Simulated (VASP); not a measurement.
# IrO2 (P4_2/mnm) in VASP: notebook, part 2 of 2

VASP 6.6.1.

**3. Density of states, PBE**

The COD entry that gives the cell may itself be a prediction, so a difference from it is no test against experiment.

File POSCAR:

```
IrO2                                    
1.0
    4.4837704648      0.0000000000      0.0000000000
   -0.0000000000      4.4837704648      0.0000000000
    0.0000000000      0.0000000000      3.1637946960
  Ir              O             
     2     4
Direct
     0.0000000000000000    0.0000000000000000    0.0000000000000000
     0.5000000000000000    0.5000000000000000    0.5000000000000000
     0.3088508816894303    0.3088508816894303    0.0000000000000000
     0.1911491183105698    0.8088508816894302    0.5000000000000000
     0.6911491183105698    0.6911491183105698    0.0000000000000000
     0.8088508816894302    0.1911491183105698    0.5000000000000000
```

File INCAR.step1:

```
SYSTEM = IrO2
PREC     = Accurate       ! precision mode
ENCUT    = 520            ! plane-wave cutoff, eV
EDIFF    = 1E-7           ! SCF threshold, eV
ISMEAR   = 1              ! smearing method
SIGMA    = 0.1            ! smearing width, eV
LREAL    = .FALSE.        ! projectors in reciprocal space
LASPH    = .TRUE.         ! aspherical terms in the spheres
NELM     = 80             ! most SCF steps
ALGO     = Normal         ! electronic algorithm
ISIF     = 2              ! what is computed and relaxed
LWAVE    = .FALSE.        ! write WAVECAR
LCHARG   = .TRUE.         ! write CHGCAR
LMAXMIX  = 4              ! l up to which the mixer works
GGA      = PE             ! functional
KPAR     = 4
```

File KPOINTS.step1:

```
Automatic mesh
0
G
  8 8 12
  0 0 0
```

File INCAR.step2:

```
SYSTEM = IrO2
PREC     = Accurate       ! precision mode
ENCUT    = 520            ! plane-wave cutoff, eV
EDIFF    = 1E-7           ! SCF threshold, eV
ISMEAR   = -5             ! smearing method
SIGMA    = 0.1            ! smearing width, eV
LREAL    = .FALSE.        ! projectors in reciprocal space
LASPH    = .TRUE.         ! aspherical terms in the spheres
NELM     = 80             ! most SCF steps
ALGO     = Normal         ! electronic algorithm
ISIF     = 2              ! what is computed and relaxed
LWAVE    = .FALSE.        ! write WAVECAR
LCHARG   = .FALSE.        ! write CHGCAR
LMAXMIX  = 4              ! l up to which the mixer works
GGA      = PE             ! functional
LORBIT   = 11             ! projections on sites
KPAR     = 4            
NEDOS    = 2001           ! points of the DOS
ICHARG   = 11             ! starting density
```

File KPOINTS.step2:

```
Automatic mesh
0
G
  12 12 18
  0 0 0
```

Potentials or basis: VASP PAW PBE potentials, release 64 (Ir, O).

Launch:

```bash
> cat potpaw_PBE.64/Ir/POTCAR potpaw_PBE.64/O/POTCAR > POTCAR
> cp INCAR.step1 INCAR
> cp KPOINTS.step1 KPOINTS
> mpirun -np 4 vasp_std > vasp.out
> cp INCAR.step2 INCAR
> cp KPOINTS.step2 KPOINTS
> mpirun -np 4 vasp_std > vasp.out
```

OUTCAR:

```text
SYSTEM = IrO2
   PREC = Accurate
   ENCUT = 520
   EDIFF = 1E-7
   ISMEAR = -5
   LREAL = .FALSE.
   LASPH = .TRUE.
   NELM = 80
   ISIF = 2
   GGA = PE
   LORBIT = 11
   ICHARG = 11

 ion  position               nearest neighbor table
   1  0.000  0.000  0.000-   3 1.96   5 1.96   4 1.99   6 1.99   4 1.99   6 1.99
   2  0.500  0.500  0.500-   4 1.96   6 1.96   5 1.99   3 1.99   3 1.99   5 1.99
   3  0.309  0.309  0.000-   1 1.96   2 1.99   2 1.99
   4  0.191  0.809  0.500-   2 1.96   1 1.99   1 1.99
   5  0.691  0.691  0.000-   1 1.96   2 1.99   2 1.99
   6  0.809  0.191  0.500-   2 1.96   1 1.99   1 1.99

  LATTYP: Found a simple tetragonal cell.
 ALAT       =     4.4837704648
[... 888 lines left out ...]
  energy-cutoff  :      520.00
  volume of cell :       63.61
      direct lattice vectors                 reciprocal lattice vectors
     4.483770465  0.000000000  0.000000000     0.223026582  0.000000000  0.000000000
     0.000000000  4.483770465  0.000000000     0.000000000  0.223026582  0.000000000
     0.000000000  0.000000000  3.163794696     0.000000000  0.000000000  0.316076135

 POSITION                                       TOTAL-FORCE (eV/Angst)
 -----------------------------------------------------------------------------------
      0.00000      0.00000      0.00000         0.000000      0.000000     -0.000000
      2.24189      2.24189      1.58190         0.000000      0.000000     -0.000000
      1.38482      1.38482      0.00000        -0.038158     -0.038158     -0.000000
      0.85707      3.62670      1.58190         0.038158     -0.038158     -0.000000
      3.09895      3.09895      0.00000         0.038158      0.038158      0.000000
      3.62670      0.85707      1.58190        -0.038158      0.038158      0.000000
 -----------------------------------------------------------------------------------
    total drift:                                0.000000      0.000000      0.000000

  FREE ENERGIE OF THE ION-ELECTRON SYSTEM (eV)
  ---------------------------------------------------
  free  energy   TOTEN  =       -42.2001617298 eV

  energy  without entropy=      -42.2001617298  energy(sigma->0) =      -42.20016173

 total charge

# of ion       s       p       d       tot
------------------------------------------
    1        0.630   0.843   6.893   8.366
    2        0.630   0.843   6.893   8.366
    3        1.554   3.463   0.000   5.017
    4        1.554   3.463   0.000   5.017
    5        1.554   3.463   0.000   5.017
    6        1.554   3.463   0.000   5.017
--------------------------------------------------
tot          7.477  15.538  13.786  36.800
```

OSZICAR.step1:

```text
N       E                     dE             d eps       ncg     rms          rms(c)
DAV:   1     0.483174333768E+03    0.48317E+03   -0.21671E+04  5250   0.167E+03
DAV:   2     0.116533838366E+02   -0.47152E+03   -0.46208E+03  5375   0.479E+02
DAV:   3    -0.477247745230E+02   -0.59378E+02   -0.58053E+02  7868   0.164E+02
DAV:   4    -0.500473994644E+02   -0.23226E+01   -0.22875E+01  6429   0.320E+01
DAV:   5    -0.501157789212E+02   -0.68379E-01   -0.68282E-01  6914   0.563E+00    0.511E+01
DAV:   6    -0.429465476495E+02    0.71692E+01   -0.51182E+01  7870   0.634E+01    0.232E+01
DAV:   7    -0.423150114173E+02    0.63154E+00   -0.60776E+00  8020   0.294E+01    0.153E+01
DAV:   8    -0.422081374926E+02    0.10687E+00   -0.57441E-01  8287   0.833E+00    0.797E-01
DAV:   9    -0.422048513430E+02    0.32861E-02   -0.30881E-02  6515   0.130E+00    0.393E-01
DAV:  10    -0.422034693416E+02    0.13820E-02   -0.61800E-03  6921   0.946E-01    0.138E-01
DAV:  11    -0.422034450391E+02    0.24303E-04   -0.11002E-03  6938   0.262E-01    0.497E-02
DAV:  12    -0.422034360377E+02    0.90013E-05   -0.11381E-04  8089   0.126E-01    0.147E-02
DAV:  13    -0.422034377758E+02   -0.17380E-05   -0.10772E-05  6260   0.254E-02    0.480E-03
DAV:  14    -0.422034375975E+02    0.17828E-06   -0.67181E-07  6735   0.861E-03    0.995E-04
DAV:  15    -0.422034376073E+02   -0.98221E-08   -0.28188E-08  3654   0.157E-03
   1 F= -.42203438E+02 E0= -.42203808E+02  d E =0.110983E-02
```

It took 1.8 min on 4 MPI ranks of Intel Xeon Platinum 8259CL at 2.50GHz (Skylake/Cascade Lake), shared host; peak memory 0.45 GiB.

What came out:

| Quantity | Value |
| --- | --- |
| Valence electrons inside the program's atomic spheres | Ir 8.37; O 5.02 |

Levels at points of the mesh, in eV from the Fermi level:
| k point | band 18 | band 19 | band 20 | band 21 | band 22 | band 23 | band 24 | band 25 |
| --- | --- | --- | --- | --- | --- | --- | --- | --- |
| (0.00, 0.00, 0.00) | -2.46 | -2.37 | -2.32 | -2.20 | 0.79 | 1.25 | 4.22 | 4.23 |
| (0.50, 0.00, 0.00) | -1.64 | -1.31 | -1.31 | -0.30 | -0.30 | 3.63 | 3.63 | 3.67 |
| (0.50, 0.50, 0.00) | -2.50 | -2.41 | -2.41 | 0.20 | 0.20 | 2.56 | 2.56 | 4.21 |
| (0.00, 0.00, 0.50) | -1.95 | -0.69 | -0.69 | 0.27 | 0.27 | 2.29 | 2.29 | 2.81 |
| (0.50, 0.00, 0.50) | -2.79 | -1.82 | -1.82 | 0.54 | 0.54 | 1.16 | 1.16 | 4.60 |
| (0.50, 0.50, 0.50) | -1.86 | -1.23 | -1.23 | -0.48 | -0.48 | 2.24 | 2.24 | 3.27 |

States per cell in windows of 0.5 eV (zero at the Fermi level; states under -8 eV left out):
| from (eV) | total | Ir1_d | Ir2_d | O3_p | O4_p | O5_p | O6_p |
| --- | --- | --- | --- | --- | --- | --- | --- |
| -8.0 | 2.70 | 0.49 | 0.49 | 0.29 | 0.29 | 0.29 | 0.29 |
| -7.5 | 1.19 | 0.16 | 0.16 | 0.13 | 0.13 | 0.13 | 0.13 |
| -7.0 | 1.51 | 0.19 | 0.19 | 0.18 | 0.18 | 0.18 | 0.18 |
| -6.5 | 1.42 | 0.17 | 0.17 | 0.17 | 0.17 | 0.17 | 0.17 |
| -6.0 | 2.28 | 0.26 | 0.26 | 0.29 | 0.29 | 0.29 | 0.29 |
| -5.5 | 2.64 | 0.30 | 0.30 | 0.34 | 0.34 | 0.34 | 0.34 |
| -5.0 | 2.20 | 0.26 | 0.26 | 0.29 | 0.29 | 0.29 | 0.29 |
| -4.5 | 1.63 | 0.16 | 0.16 | 0.23 | 0.23 | 0.23 | 0.23 |
| -4.0 | 1.55 | 0.13 | 0.13 | 0.23 | 0.23 | 0.23 | 0.23 |
| -3.5 | 1.19 | 0.06 | 0.06 | 0.19 | 0.19 | 0.19 | 0.19 |
| -3.0 | 0.36 | 0.04 | 0.04 | 0.05 | 0.05 | 0.05 | 0.05 |
| -2.5 | 1.68 | 0.61 | 0.61 | 0.07 | 0.07 | 0.07 | 0.07 |
| -2.0 | 3.83 | 1.45 | 1.45 | 0.13 | 0.13 | 0.13 | 0.13 |
| -1.5 | 2.14 | 0.70 | 0.70 | 0.12 | 0.12 | 0.12 | 0.12 |
| -1.0 | 0.89 | 0.26 | 0.26 | 0.06 | 0.06 | 0.06 | 0.06 |
| -0.5 | 1.47 | 0.41 | 0.41 | 0.12 | 0.12 | 0.12 | 0.12 |
| 0.0 | 1.56 | 0.44 | 0.44 | 0.13 | 0.13 | 0.13 | 0.13 |
| 0.5 | 0.39 | 0.12 | 0.12 | 0.03 | 0.03 | 0.03 | 0.03 |
| 1.0 | 0.57 | 0.21 | 0.21 | 0.01 | 0.01 | 0.01 | 0.01 |
| 1.5 | 0.85 | 0.29 | 0.29 | 0.03 | 0.03 | 0.03 | 0.03 |
| 2.0 | 1.03 | 0.32 | 0.32 | 0.05 | 0.05 | 0.05 | 0.05 |
| 2.5 | 1.04 | 0.30 | 0.30 | 0.06 | 0.06 | 0.06 | 0.06 |
| 3.0 | 1.16 | 0.32 | 0.32 | 0.08 | 0.08 | 0.08 | 0.08 |
| 3.5 | 1.02 | 0.28 | 0.28 | 0.08 | 0.08 | 0.08 | 0.08 |
| 4.0 | 0.34 | 0.09 | 0.09 | 0.03 | 0.03 | 0.03 | 0.03 |
| 4.5 | 0.01 | 0.00 | 0.00 | 0.00 | 0.00 | 0.00 | 0.00 |
